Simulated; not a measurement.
Runs of the program on TiSi. It takes space group Cmmm (No. 65, orthorhombic). Conventional cell: a = 3.632 Å, b = 4.235 Å, c = 3.804 Å, α = 90.00°, β = 90.00°, γ = 90.00°. Around Ti (site symmetry mmm) lie 8 Si at 2.63 to 2.85 Å and 4 Ti at 2.79 Å. Around Si (site symmetry mmm) lie 8 Ti at 2.63 to 2.85 Å and 4 Si at 2.79 Å. The cell comes from a database or a generator and needn't be the stable form of this composition.

```tsv
task	level	potentials or basis	k mesh	cutoff (eV)	points for each segment of the path	mesh quality	gap on the mesh (eV)	pressure (GPa)	V0 of scaled cells (Å³/atom)	B0 (GPa)
equation of state	PBE	SPMS NC	10 × 10 × 7	707	-	not flagged	-	-	14.63	137
band structure	PBE	built-in PAW	6 × 6 × 4	420	14	coarse	none	(a)	-	-
equation of state	PBE	NC	10 × 10 × 7	1155	-	not flagged	-	-	14.63	137
equation of state	PBE	built-in PAW	10 × 10 × 7	420	-	not flagged	-	-	14.64	137
equation of state	PBE	PseudoDojo stringent	10 × 10 × 7	1143	-	not flagged	-	-	14.63	137
band structure	PBEsol	built-in PAW	6 × 6 × 4	420	14	coarse	none	-4.4	-	-
equation of state	PBE	built-in PAW earlier set	10 × 10 × 7	740	-	not flagged	-	-	14.64	137
equation of state	PBE	PseudoDojo standard	10 × 10 × 7	1143	-	not flagged	-	-	14.63	137
```

Alike in all rows: no spin polarisation; cell as given; smearing fermi-dirac 0.05 eV.

Fill in the values left out.

(a) 0.0.

Caveats: some runs use coarse meshes; the cell was scaled at fixed shape and fractional positions, which overstates the stiffness of a crystal with free parameters, most of all of layers and chains (some runs); the PAW data sets come from PBE, with cores solved anew for the run's functional, which leaves a small shift of forces and pressure (some runs).

A gap of «none» marks a metal or a gap under the smearing width.

Wall times with 2 atoms in the input: PBE band structure, 1.4 s; PBEsol band structure, 1.5 s; PBE equation of state (6 runs), 12 to 44 s each. They ran on 2 threads of Arm Neoverse V1. This isn't a like-for-like benchmark. The hosts were shared with other jobs. The program was a development build.
